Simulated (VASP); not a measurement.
## VASP 6.6.1 run: BeS

INCAR

```
SIGMA = 0.02
MAGMOM = -1 -1
NELM = 120
GGA = PE
ISPIN = 2
NSW = 0
LASPH = .TRUE.
ISMEAR = -1
ISIF = 2
NBANDS = 11
LCHARG = .FALSE.
EDIFF = 1E-7
LWAVE = .FALSE.
IBRION = -1
ENCUT = 520
PREC = Accurate
LREAL = .FALSE.
```

KPOINTS

```
KPOINTS created by Atomic Simulation Environment
0
Gamma
10 10 10
0 0 0
```

POSCAR

```
Be S
 1.0000000000000000
     0.0422352201000000    2.4343066359000001    2.4343066359000001
     2.4343066359000001    0.0422352201000000    2.4343066359000001
     2.4765418559999999    2.4765418559999999    0.0000000000000000
 Be  S
   1   1
Cartesian
 -0.0000000000000000 -0.0000000000000000  0.0082399683130899
  1.2382709279999999  1.2382709279999999  1.2089133496369102
```

The recommended PBE PAW datasets give the neutral cell 8 valence electrons.

Command

```
mpirun -np 1 vasp_std
```

OSZICAR

```
N       E                     dE             d eps       ncg     rms          rms(c)
DAV:   1     0.203867675461E+02    0.20387E+02   -0.35879E+03  7532   0.583E+02
DAV:   2    -0.837449120685E+01   -0.28761E+02   -0.27576E+02  9742   0.115E+02
DAV:   3    -0.958777420290E+01   -0.12133E+01   -0.12110E+01  9729   0.236E+01
DAV:   4    -0.959536271679E+01   -0.75885E-02   -0.75870E-02  9248   0.215E+00
DAV:   5    -0.959542827207E+01   -0.65555E-04   -0.65554E-04  9836   0.198E-01    0.715E+00
DAV:   6    -0.998285267272E+01   -0.38742E+00   -0.23920E-01  8500   0.332E+00    0.443E+00
DAV:   7    -0.999365139058E+01   -0.10799E-01   -0.65201E-02  8656   0.202E+00    0.306E+00
DAV:   8    -0.100003749293E+02   -0.67235E-02   -0.25823E-02  9527   0.115E+00    0.112E+00
DAV:   9    -0.100037929675E+02   -0.34180E-02   -0.24020E-03  9585   0.343E-01    0.243E-01
DAV:  10    -0.100041414001E+02   -0.34843E-03   -0.59634E-04  8682   0.142E-01    0.673E-02
DAV:  11    -0.100042389918E+02   -0.97592E-04   -0.15201E-04  9000   0.921E-02    0.625E-02
DAV:  12    -0.100042513755E+02   -0.12384E-04   -0.22433E-05  9079   0.449E-02    0.212E-02
DAV:  13    -0.100042602080E+02   -0.88325E-05   -0.13565E-05  8803   0.277E-02    0.103E-02
DAV:  14    -0.100042617400E+02   -0.15320E-05   -0.37934E-06  8702   0.181E-02    0.382E-03
DAV:  15    -0.100042613939E+02    0.34601E-06   -0.35980E-07  9151   0.708E-03    0.103E-03
DAV:  16    -0.100042614037E+02   -0.97688E-08   -0.23780E-08  6669   0.139E-03
   1 F= -.10004261E+02 E0= -.10004261E+02  d E =-.106524E-11  mag=     0.0000
```

Standard output (part)

```
POSCAR found type information on POSCAR BeS
 POSCAR found :  2 types and       2 ions
 LDA part: xc-table for (Slater+PW92), standard interpolation
 POSCAR, INCAR and KPOINTS ok, starting setup
 WAVECAR not read
 entering main loop
```

It converged. Results: pressure 0.5 GPa; magnetic moment of the cell 0.00 μB.

On sound settings PBE gives a gap of 2.97 eV on its mesh and a pressure of 0.5 GPa for the intended cell.

The run took about 2.1 min on one core of a shared host (Intel Xeon Platinum 8488C) and held 0.22 GiB at most.
